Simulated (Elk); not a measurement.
Band structure of MnCl₂

```xyz
3
Lattice="1.8430 1.0641 5.8233 -1.8430 1.0641 5.8233 0.0000 -2.1281 5.8233" Properties=species:S:1:pos:R:3 pbc="T T T"
Mn    0.0000    0.0000    0.0000
Cl    0.0000    0.0000    4.3675
Cl    0.0000    0.0000   13.1025
```

Atoms are numbered in the order listed.

The geometry is COD entry 9009130, unchecked; take it as a test cell. Its inner coordinates are ideal values, not refined ones.

Semilocal functionals without U often leave such compounds metallic or with too small a gap, and the real magnetic order may differ.

Runs of this kind can end on a higher state of the open shell or of the magnetic order, so this needn't be the ground state of the method.

Theory: DFT, PBE, all-electron APW+lo, Dirac cores, scalar-relativistic bands with second-variational spin-orbit coupling in Elk 11.2.3 with local patches.

Sampling and basis: a Γ-centred 9×9×9 k mesh, Fermi–Dirac smearing of 0.0544 eV, R·Kmax = 8 on the mean sphere radius, lmax = 10, spin-polarised from start moments Mn1 up, magnetisation along z, ending with a spin moment of 5.00 μB in the cell; Elk's stock basis has no local orbital for empty d or f shells, so empty levels can lie too high; no run of a second program bears this one out, and levels, gaps and moments can depend on Elk's basis and start; second-variational spin–orbit splittings of p shells run somewhat low.

Points in fractions of the reciprocal vectors of this cell: Γ (0, 0, 0), T (0.5, 0.5, 0.5), H2 (0.811, 0.189, 0.5), H0 (0.5, -0.189, 0.189), L (0.5, 0, 0), S0 (0.344, -0.344, 0), S2 (0.656, 0, 0.344), F (0.5, 0, 0.5). The path joins them by straight lines in the order Γ–T–H2–H0–L–Γ–S0–S2–F; legs that retrace an earlier one aren't tabulated. Energies are in eV from the top of the valence band.

**Question.** Is there a gap, and where are the band edges?

**Answer.** 1.68 eV, direct at F (0.5, 0, 0.5).

**Question.** List the levels between -5 and 5 eV at the symmetry points.

**Answer.** 
Γ: -4.64, -3.74, -3.72, -2.66, -2.60, -2.05 (×2), -1.88, -1.78, -1.75, -1.70, -1.64, -1.56, -1.44, -0.12, -0.09, 2.10, 2.11, 2.34, 3.02, 3.03, 3.31, 4.13
T: -4.35, -3.76, -3.68 (×2), -2.89, -2.77, -2.57, -2.50, -2.05 (×2), -2.00, -1.92, -1.86, -1.77, -1.64, -0.03, -0.01, 2.12, 2.12, 2.25, 3.06, 3.07, 4.56
H2: -4.62, -4.37, -4.19, -4.03, -3.97, -3.68, -3.51, -3.27, -3.18, -2.96, -2.50, -2.42, -1.86, -1.60, -1.54, -0.41, -0.30, 2.34, 2.44, 2.57, 3.12, 3.17
H0: -4.62, -4.37, -4.19, -4.03, -3.97, -3.68, -3.51, -3.27, -3.18, -2.96, -2.50, -2.42, -1.86, -1.61, -1.54, -0.41, -0.30, 2.33, 2.44, 2.57, 3.12, 3.17
L: -4.94, -4.40, -4.12, -3.89, -3.77, -3.68, -3.00, -2.97, -2.81, -2.70, -2.65, -2.46, -2.02, -1.79, -1.60, -0.36, -0.23, 1.85, 2.61, 2.69, 3.12, 3.26
S0: -4.60, -4.26, -4.18, -4.16, -3.80, -3.74, -3.63, -3.32, -3.14, -3.01, -2.55, -2.43, -1.86, -1.59, -1.54, -0.40, -0.31, 2.35, 2.48, 2.54, 3.11, 3.18
S2: -4.60, -4.26, -4.18, -4.16, -3.80, -3.74, -3.63, -3.32, -3.14, -3.01, -2.54, -2.43, -1.86, -1.59, -1.54, -0.40, -0.31, 2.35, 2.48, 2.54, 3.11, 3.18
F: -4.75, -4.43, -4.20, -3.57, -3.30, -2.88, -2.70, -2.61, -2.49, -2.44, -2.27, -2.10, -1.79, -1.63, -0.04, 0.00, 1.68, 2.61, 2.69, 3.22, 3.39, 4.37

**Question.** What is the character of the state at the top of the valence band on the path?

**Answer.** Mn d 53 %, Cl p 38 % inside the spheres, with 9 % between them (or in higher l).

**Question.** What is the character of the state at the bottom of the conduction band on the path?

**Answer.** Mn d 73 %, Cl d 3 %, Cl p 2 % inside the spheres, with 22 % between them (or in higher l).

Kohn–Sham gaps of semilocal functionals usually fall short of measured ones.

The Elk run behind this (3 atoms in its input) took 18 min on one thread (processor not recorded).
